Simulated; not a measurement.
Write the native input for the program that does the following.

- Task: band structure
- Functional: r2SCAN
- Potentials or basis: built-in PAW
- Cutoff: 500 eV (not typed: the program's choice for these potentials)
- k mesh: 8 × 8 × 5
- Occupations: fermi-dirac, width 0.05 eV
- Spin: spin-orbit coupling, no magnetisation
- Path: [["G", "M", "K", "G", "A", "L", "H", "A"], ["L", "M"], ["K", "H"]]
- Points for each segment of the path: 14

HfS2:

```xyz
3
Lattice="3.6397 0.0000 0.0000 -1.8198 3.1520 0.0000 0.0000 0.0000 6.0556" Properties=species:S:1:pos:R:3 pbc="T T T"
Hf    0.0000    0.0000    0.0000
S     0.0000    2.1014    1.4294
S     1.8198    1.0507    4.6262
```

The cell is a database's computed one.

One way to write it, as run:

input.yaml

```yaml
crystal:
  lattice:
    - [3.63966418, 0.0, 0.0]
    - [-1.81983209, 3.1520416411, 0.0]
    - [0.0, 0.0, 6.05556247]
  atoms:
    - { symbol: Hf, position: [0.0, 0.0, 0.0] }
    - { symbol: S, position: [0.3333333333, 0.6666666667, 0.23604795] }
    - { symbol: S, position: [0.6666666667, 0.3333333333, 0.76395205] }
hamiltonian:
  xc: r2scan
  pseudopotentials: { kind: paw_fr }
magnetization:
  noncollinear: true
  spin_orbit: true
kpoints:
  mp_grid: { grid: [8, 8, 5] }
  band_path:
    path:
      - [[0.0, 0.0, 0.0], [0.5, 0.0, 0.0], [0.3333333333, 0.3333333333, 0.0], [0.0, 0.0, 0.0], [0.0, 0.0, 0.5], [0.5, 0.0, 0.5], [0.3333333333, 0.3333333333, 0.5], [0.0, 0.0, 0.5]]
      - [[0.5, 0.0, 0.5], [0.5, 0.0, 0.0]]
      - [[0.3333333333, 0.3333333333, 0.0], [0.3333333333, 0.3333333333, 0.5]]
    npoints: 14
scf:
  occupations: { method: fermi_dirac, width: 0.05 }
  n_extra_bands: 7
output:
  forces: true
  stress: true
  eigenvalues: true
  fatbands: true
  write_density: true
  write_potential: true
  elf: true
  volumetric_format: npy
```

Potentials or basis: built-in PAW.

Run with:

```sh
$ dft run input.yaml --threads 2 --pin off --max-ram 5120MiB --backend cpu --events-out ev --progress --plain --runs-dir out
```

Results of the run:

The pressure is 0.6 GPa and the largest force is 0.057 eV/Å. The band gap on the k mesh is 1.52 eV, indirect (least direct gap 2.27 eV) and the band gap along the path is 1.50 eV, indirect (least direct gap 2.30 eV).

Caveat: the PAW data sets come from PBE, with cores solved anew for the run's functional, which leaves a small shift of forces and pressure.

Run time: 66 s on 2 threads of Intel(R) Xeon(R) Platinum 8488C (Sapphire Rapids) (shared host), peak memory 1 GiB.
